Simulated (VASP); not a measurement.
# MgTe (Fm-3m) in VASP: notebook, part 2 of 2

VASP 6.6.1.

### Step 3. Relaxation of cell and atoms, PBEsol (Ba -> Mg on all its sites, in the parent's cell)

The input, INCAR:

```
PREC = Accurate
ENCUT = 600
EDIFF = 1E-6
ISMEAR = 0
SIGMA = 0.02
LREAL = False
LASPH = True
NELM = 100
ALGO = Normal
ISIF = 3
LWAVE = False
LCHARG = False
GGA = PS
IBRION = 2
NSW = 80
EDIFFG = -0.01
```

The input, KPOINTS:

```
regular mesh
0
Gamma
  10 10 10
```

The input, POSCAR:

```
MgTe
1.0
    0.0000000000      2.9502298952      2.9502298952
    2.9502298952      0.0000000000      2.9502298952
    2.9502298952      2.9502298952      0.0000000000
Mg Te
1 1
Direct
    0.0000000000      0.0000000000      0.0000000000
    0.5000000000      0.5000000000      0.5000000000
```

Potentials or basis: VASP PAW PBE potentials, release 64 (Mg, Te).

Run with:

```bash
cat potpaw_PBE.64/Mg/POTCAR potpaw_PBE.64/Te/POTCAR > POTCAR
mpirun -np 1 vasp_std > vasp.out
```

OUTCAR:

```text
PREC = Accurate
   ENCUT = 600
   EDIFF = 1E-6
   ISMEAR = 0
   LREAL = False
   LASPH = True
   NELM = 100
   ISIF = 3
   GGA = PS
   IBRION = 2
   NSW = 80
   EDIFFG = -0.01

 ion  position               nearest neighbor table
   1  0.000  0.000  0.000-   2 2.95   2 2.95   2 2.95   2 2.95   2 2.95   2 2.95
   2  0.500  0.500  0.500-   1 2.95   1 2.95   1 2.95   1 2.95   1 2.95   1 2.95

  LATTYP: Found a face centered cubic cell.
 ALAT       =     5.9004597904

  Lattice vectors:

 A1 = (   0.0000000000,   2.9502298952,   2.9502298952)
 A2 = (   2.9502298952,   0.0000000000,   2.9502298952)
 A3 = (   2.9502298952,   2.9502298952,   0.0000000000)

Analysis of symmetry for initial positions (statically):
=====================================================================
 Subroutine PRICEL returns:
 Original cell was already a primitive cell.

 Routine SETGRP: Setting up the symmetry group for a
 face centered cubic supercell.

 Subroutine GETGRP returns: Found 48 space group operations
 (whereof 48 operations were pure point group operations)
 out of a pool of 48 trial point group operations.
[... 218 lines left out ...]
 Fermi energy:         4.7630499913

 k-point     1 :       0.0000    0.0000    0.0000
  band No.  band energies     occupation
      1      -6.9025      2.00000
      2       4.6643      2.00000
      3       4.6643      2.00000
      4       4.6643      2.00000
      5       6.9087      0.00000
      6      10.5988      0.00000
      7      10.5988      0.00000
      8      10.5988      0.00000
[... 243 lines left out ...]
 k-point    24 :       0.4000    0.3000    0.0000
  band No.  band energies     occupation
      1      -5.7363      2.00000
      2       0.9883      2.00000
      3       2.8183      2.00000
      4       3.1246      2.00000
      5       6.2284      0.00000
      6       8.3297      0.00000
      7      12.5072      0.00000
      8      12.7069      0.00000

 [... further k-points ...]

------------------------ aborting loop because EDIFF is reached ----------------------------------------

  FORCE on cell =-STRESS in cart. coord.  units (eV):
  Direction    XX          YY          ZZ          XY          YZ          ZX
  --------------------------------------------------------------------------------------
  -------------------------------------------------------------------------------------
  Total       -0.0079040     -0.0079040     -0.0079040      0.0000000      0.0000000     -0.0000000
  in kB       -0.2457613     -0.2457613     -0.2457613      0.0000000      0.0000000     -0.0000000
  external PRESSURE =      -0.2457613 kB  Pullay stress =       0.0000000 kB

 VOLUME and BASIS-vectors are now :
 -----------------------------------------------------------------------------
  energy-cutoff  :      600.00
  volume of cell :       51.53
      direct lattice vectors                 reciprocal lattice vectors
     0.000000000  2.953501471  2.953501471    -0.169290588  0.169290588  0.169290588
     2.953501471  0.000000000  2.953501471     0.169290588 -0.169290588  0.169290588
     2.953501471  2.953501471 -0.000000000     0.169290588  0.169290588 -0.169290588

 POSITION                                       TOTAL-FORCE (eV/Angst)
 -----------------------------------------------------------------------------------
      2.95350      2.95350     -0.00000        -0.000000      0.000000      0.000000
      2.95350      2.95350      2.95350         0.000000     -0.000000     -0.000000
 -----------------------------------------------------------------------------------
    total drift:                                0.000000      0.000000      0.000000

  FREE ENERGIE OF THE ION-ELECTRON SYSTEM (eV)
  ---------------------------------------------------
  free  energy   TOTEN  =        -6.9020083743 eV

  energy  without entropy=       -6.9020083743  energy(sigma->0) =       -6.90200837

 reached required accuracy - stopping structural energy minimisation
```

OSZICAR:

```text
N       E                     dE             d eps       ncg     rms          rms(c)
DAV:   1     0.224633175403E+02    0.22463E+02   -0.34228E+03   752   0.869E+02
DAV:   2    -0.618371564771E+01   -0.28647E+02   -0.27861E+02   952   0.892E+01
DAV:   3    -0.710631519191E+01   -0.92260E+00   -0.92260E+00  1024   0.221E+01
DAV:   4    -0.711154828005E+01   -0.52331E-02   -0.52331E-02  1104   0.190E+00
DAV:   5    -0.711156643895E+01   -0.18159E-04   -0.18159E-04  1080   0.904E-02    0.326E+00
DAV:   6    -0.694492700999E+01    0.16664E+00   -0.27891E-01   832   0.230E+00    0.218E+00
DAV:   7    -0.690372893958E+01    0.41198E-01   -0.19474E-01  1040   0.199E+00    0.868E-01
DAV:   8    -0.690197426319E+01    0.17547E-02   -0.65612E-03   848   0.511E-01    0.120E-01
DAV:   9    -0.690195605131E+01    0.18212E-04   -0.17235E-04  1168   0.102E-01    0.551E-02
DAV:  10    -0.690195285737E+01    0.31939E-05   -0.73494E-06   984   0.201E-02    0.107E-02
DAV:  11    -0.690195282948E+01    0.27887E-07   -0.97958E-07   968   0.620E-03
   1 F= -.69019528E+01 E0= -.69019528E+01  d E =-.690195E+01
       N       E                     dE             d eps       ncg     rms          rms(c)
DAV:   1    -0.690225096387E+01   -0.29811E-03   -0.47252E-03   936   0.337E-01    0.754E-02
DAV:   2    -0.690205515353E+01    0.19581E-03   -0.41312E-04   784   0.107E-01    0.333E-02
DAV:   3    -0.690200925212E+01    0.45901E-04   -0.20570E-04   816   0.655E-02    0.189E-02
DAV:   4    -0.690200837430E+01    0.87782E-06   -0.32445E-06   904   0.147E-02
   2 F= -.69020084E+01 E0= -.69020084E+01  d E =-.555448E-04
```

CONTCAR:

```text
MgTe
   1.00000000000000
     0.0000000000000000    2.9535014707809939    2.9535014707809939
     2.9535014707809939    0.0000000000000000    2.9535014707809939
     2.9535014707809939    2.9535014707809939   -0.0000000000000000
  Mg              Te
     1     1
Direct
     0.0000000000000000    0.0000000000000000    1.0000000000000000
     0.5000000000000000    0.5000000000000000    0.5000000000000000

  0.00000000E+00  0.00000000E+00  0.00000000E+00
  0.00000000E+00  0.00000000E+00  0.00000000E+00
```

Run time: 13 s. Hardware: 1 thread of Intel Xeon 6975P-C (Granite Rapids), shared host; peak memory 0.22 GiB.

Results:

| Item | Value |
| --- | --- |
| Free energy | -6.9020 eV |
| Relaxed volume | 25.76 Å³/atom |
| Relaxed cell | a = 4.177 Å, b = 4.177 Å, c = 4.177 Å, α = 60.00°, β = 60.00°, γ = 60.00° |
| Space group after relaxing (to 0.05 Å) | Fm-3m (No. 225) |
| Energy gained by relaxing | 0.0 meV/atom |
| Ionic steps | 2 |
| Pressure after relaxing | 0.0 GPa |
| Band gap on the k mesh | 0.43 eV, indirect (least direct gap 2.24 eV) |

Final structure:
```yaml
crystal:
  lattice:
    - [0.00000, 2.95350, 2.95350]
    - [2.95350, 0.00000, 2.95350]
    - [2.95350, 2.95350, 0.00000]
  atoms:
    - { symbol: Mg, position: [0.00000, 0.00000, 0.00000] }
    - { symbol: Te, position: [0.50000, 0.50000, 0.50000] }
```

Levels at points of the mesh, in eV from the valence-band top:
```csv
k point,band 1,band 2,band 3,band 4,band 5,band 6,band 7,band 8
"(0.00, 0.00, 0.00)",-11.57,0.00,0.00,0.00,2.24,5.93,5.93,5.93
"(0.50, 0.00, 0.00)",-10.38,-4.99,-0.54,-0.54,3.10,4.42,4.42,6.13
"(0.50, 0.50, 0.00)",-10.02,-4.23,-1.88,-1.88,0.43,2.94,10.15,10.15
```

Caveat: the PAW data sets were made with another functional, which shifts forces and pressure a little; spin-orbit coupling is left out, which moves the levels of the heavy elements.
